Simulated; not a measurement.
Crystal: BaAs2Ru2.

```
CELL_PARAMETERS angstrom
-2.08560 2.08560 6.21246
2.08560 -2.08560 6.21246
2.08560 2.08560 -6.21246
ATOMIC_POSITIONS crystal
Ba 0.00000 0.00000 0.00000
Ru 0.25000 0.75000 0.50000
Ru 0.75000 0.25000 0.50000
As 0.34863 0.34863 0.00000
As 0.65137 0.65137 0.00000
```

The cell is a database's computed one.

- Program: an electronic-structure code
- Task: relaxation of cell and atoms
- Functional: PBEsol
- Potentials or basis: built-in PAW
- Cutoff: 420 eV (not typed: the program's choice for these potentials)
- k mesh: 9 × 9 × 9
- Occupations: fermi-dirac, width 0.05 eV
- Spin: no spin polarisation

At the start: volume 21.62 Å³/atom.

Task: How do energy, volume and symmetry change on relaxing?

Result: It ends after 6 steps and the volume is 20.69 Å³/atom (-4.3 %); space group I4/mmm (No. 139, to 0.05 Å).

The path:
```tsv
step	energy change (eV)	largest force (eV/Å)	volume (Å³)
1	0.0000	0.0600	108.09
2	-0.0323	0.1829	101.55
3	-0.0477	0.0348	103.78
4	-0.0484	0.0136	103.59
5	-0.0486	0.0004	103.46
6	-0.0479	0.0003	103.46
```

Final structure:
```
Ba Ru As
1.0
    -2.07111    2.07111    6.02973
     2.07111   -2.07111    6.02973
     2.07111    2.07111   -6.02973
Ba Ru As
1 2 2
Direct
  0.00000 0.00000 0.00000
  0.25000 0.75000 0.50000
  0.75000 0.25000 0.50000
  0.35202 0.35202 0.00000
  0.64798 0.64798 0.00000
```

Caveat: the plane-wave basis is chosen anew once the cell has moved, so the energies of steps on either side of that aren't comparable; the PAW data sets come from PBE, with cores solved anew for the run's functional, which leaves a small shift of forces and pressure.

Timing: a run of the PBEsol cell relaxation behind this (5 atoms in its input) took 2.2 min of wall time on one thread of Intel Xeon at 2.3 GHz, with a peak memory of 0.64 GiB. Launch command: `dft run input.yaml --threads 1 --pin off --max-ram 3584MiB --backend cpu --events-out ev --progress --plain --runs-dir out`. The host was shared, so the time is rough. The program was a development build.
